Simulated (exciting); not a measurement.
HfS2: density of states with PBEsol+TS

HfS2:

```
Hf S
1.0
     3.63966    0.00000    0.00000
    -1.81983    3.15204    0.00000
     0.00000    0.00000    6.05556
Hf S
1 2
Direct
  0.00000 0.00000 0.00000
  0.33333 0.66667 0.23605
  0.66667 0.33333 0.76395
```

The cell is a database's computed one.

```yaml
Program: exciting sodium
Task: density of states
Functional: PBEsol
Dispersion: TS
Potentials_or_basis: all-electron LAPW+lo, shipped species files, valence relativity iora*
rgkmax: 6.5
k_mesh: 8 × 8 × 5
Occupations: gaussian, width 0.05 eV
Spin: no spin polarisation
outputlevel: high
DOS_window_about_the_Fermi_level_Ha: "[-0.3, 0.3] Ha"
gmaxvr_cutoff_of_density_and_potential: 14 1/bohr
lmaxapw_and_lmaxmat: 10
lmaxvr: 8
nempty: 16
Valence_relativity: iora*
epsengy: 1e-05 Ha
epspot: 1e-05 Ha
maxscl: 60
Muffin-tin_radii: Hf 2.3, S 1.9 bohr
```

* Band gap on the k mesh: 1.11 eV, indirect (least direct gap 1.83 eV)
* All electrons inside the program's atomic spheres: Hf 69.06; S 13.58 (radii Hf 2.3, S 1.9 bohr)
* Dispersion energy per atom: -0.267 eV

Levels at points of the mesh, in eV from the valence-band top:
```
           k point  band 17  band 18  band 19  band 20  band 21  band 22
(0.00, 0.00, 0.00)    -0.06    -0.03    -0.03     1.94     1.94     2.61
(0.50, 0.00, 0.00)    -2.43    -1.77    -1.24     1.24     3.98     3.99
```

States per cell in windows of 1 eV (zero at the valence-band top; states under -7 eV left out):
| from (eV) | total | Hf1 d | S2 p | S3 p | Hf1 s | S2 d | S3 d |
| --- | --- | --- | --- | --- | --- | --- | --- |
| -7.0 | 0.00 | 0.00 | 0.00 | 0.00 | 0.00 | 0.00 | 0.00 |
| -6.0 | 0.00 | 0.00 | 0.00 | 0.00 | 0.00 | 0.00 | 0.00 |
| -5.0 | 1.45 | 0.08 | 0.21 | 0.21 | 0.08 | 0.00 | 0.00 |
| -4.0 | 2.64 | 0.21 | 0.42 | 0.42 | 0.04 | 0.01 | 0.01 |
| -3.0 | 3.70 | 0.46 | 0.67 | 0.67 | 0.01 | 0.01 | 0.01 |
| -2.0 | 2.88 | 0.16 | 0.62 | 0.62 | 0.01 | 0.00 | 0.00 |
| -1.0 | 1.32 | 0.04 | 0.33 | 0.33 | 0.00 | 0.00 | 0.00 |
| 0.0 | 0.01 | 0.00 | 0.00 | 0.00 | 0.00 | 0.00 | 0.00 |
| 1.0 | 1.12 | 0.44 | 0.05 | 0.05 | 0.01 | 0.02 | 0.02 |
| 2.0 | 1.56 | 0.69 | 0.08 | 0.08 | 0.01 | 0.02 | 0.02 |
| 3.0 | 2.61 | 1.39 | 0.11 | 0.11 | 0.02 | 0.02 | 0.02 |
| 4.0 | 0.71 | 0.40 | 0.02 | 0.02 | 0.01 | 0.01 | 0.01 |
| 5.0 | 2.71 | 1.04 | 0.14 | 0.14 | 0.01 | 0.07 | 0.07 |
| 6.0 | 1.76 | 0.50 | 0.08 | 0.08 | 0.04 | 0.05 | 0.05 |
| 7.0 | 2.67 | 0.32 | 0.16 | 0.16 | 0.14 | 0.09 | 0.09 |

Run time: 3.4 min on 1 thread of Arm Neoverse V1, on a shared host, peak memory 0.18 GiB.

Caveat: the dispersion energy is computed afterwards and isn't part of the total energy; the tetrahedron DOS on this energy grid can lose part of the weight of narrow d or f bands; spin-orbit coupling is left out, which moves the levels of the heavy elements; an odd mesh through Γ misses points on the zone boundary, where band edges often lie.
